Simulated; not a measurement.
Space group Fm-3m (No. 225). a = 5.566 Å, b = 5.566 Å, c = 5.566 Å, α = 90.00°, β = 90.00°, γ = 90.00°
```tsv
atom	site	symmetry	x	y	z
Tl	4a	m-3m	0.0000	0.0000	0.0000
F	4b	m-3m	0.0000	0.0000	0.5000
```

Equation of state of this TlF structure (not necessarily the ground state), with shape and atoms relaxed at each volume where symmetry leaves them free. Method: DFT r2SCAN, scalar-relativistic, plane waves, PAW.

Plane waves to 500 eV, a k mesh through Γ of 8×8×8 on the computed 2-atom cell and Gaussian smearing (0.02 eV); no spin polarisation.

| V (Å³/atom) | E − E(largest V) (meV/atom) | P (GPa) | gap on mesh (eV) |
| --- | --- | --- | --- |
| 20.265 | 2.29 | 2.82 | 2.15 |
| 20.912 | -5.90 | 1.28 | 2.27 |
| 21.558 | -8.40 | 0.00 | 2.38 |
| 22.205 | -6.17 | -1.07 | 2.48 |
| 22.852 | 0.00 | -1.96 | 2.57 |

**Question.** Fit a third-order Birch–Murnaghan equation to E(V).

**Answer.** V0 = 21.56 Å³/atom, B0 = 39 GPa, B0' = 5.1.

Spin-orbit coupling is left out, which matters for the bands of heavy elements.

Wall times with 2 atoms in the input, where recorded: r2SCAN fixed-volume relaxation (4 runs), 15 to 16 s each; r2SCAN cell relaxation, 47 s. They ran on one thread (processor not recorded). This isn't a like-for-like benchmark. The program was a development build.
